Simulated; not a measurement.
# Perturbing K₂CO₃

Base: a COD entry, ions relaxed with PBE at fixed cell.

```xyz
12
Lattice="2.8375 -4.9600 0.0000 2.8375 4.9600 0.0000 -0.8310 0.0000 6.9686" Properties=species:S:1:pos:R:3 pbc="T T T"
K     2.6298   -1.6405    1.7422
K     2.2143    1.6405    5.2265
K    -0.4155    0.0000    3.4843
K     0.0000    0.0000    0.0000
C     2.2143   -1.6576    5.2265
C     2.6298    1.6576    1.7422
O     2.2143   -2.9571    5.2265
O     2.6298    2.9571    1.7422
O     3.2922   -1.0094    4.8968
O     1.1364   -1.0094    5.5561
O     1.5519    1.0094    2.0718
O     3.7076    1.0094    1.4125
```

Atom numbers follow the list; atoms alike are taken as one site, whose name carries the number of the first.

Computed with an electronic-structure code: DFT, PBE, plane waves and PAW, scalar-relativistic, 420 eV cutoff, Γ-centred 5×5×3 k-points, Fermi–Dirac smearing 0.02 eV.

Gradients in 10²¹ V/m²:

```json
{"site": "K1", "atoms": "1, 2", "V_zz base": "3.57", "η base": "0.08", "V_zz variant": "3.89", "η variant": "0.07"}
{"site": "K3", "atoms": "3, 4", "V_zz base": "1.45", "η base": "0.56", "V_zz variant": "1.70", "η variant": "0.84"}
{"site": "C", "atoms": "5, 6", "V_zz base": "2.63", "η base": "0.00", "V_zz variant": "2.63", "η variant": "0.01"}
{"site": "O7", "atoms": "7, 8", "V_zz base": "-11.88", "η base": "0.96", "V_zz variant": "-11.92", "η variant": "0.96"}
{"site": "O9", "atoms": "9, 10, 11, 12", "V_zz base": "-11.83", "η base": "0.97", "V_zz variant": "-11.88", "η variant": "0.98"}
```

(1) Which change was made?
A. z compressed by 4 %, ions at fixed fractional positions
B. atom 5 (C) moved by 0.15 Å along (0.148, 0.016, -0.019) Å
C. z stretched by 4 %, ions at fixed fractional positions
D. volume scaled by 1.03, ions at fixed fractional positions

Results:

(1) C. The largest change of V_zz is on K1, from 3.57 to 3.89. In per cent, |V_zz| changes by +9 to +17 on K, 0 on C, 0 on O (all sites that start above 0.5). Where |V_zz| stays above 0.1, η moves most on K3, from 0.56 to 0.84.

Time and hardware: 5 timed runs behind this (inputs of 12 atoms) took 16 to 93 s of wall time each (median 21 s), on one thread of Arm Neoverse V1. Launch command: `dft run input.yaml --threads 1 --pin off --max-ram 3072MiB --backend cpu --events-out ev --progress --plain --runs-dir out`. The hosts were shared, so the times are rough. The program was a development build.
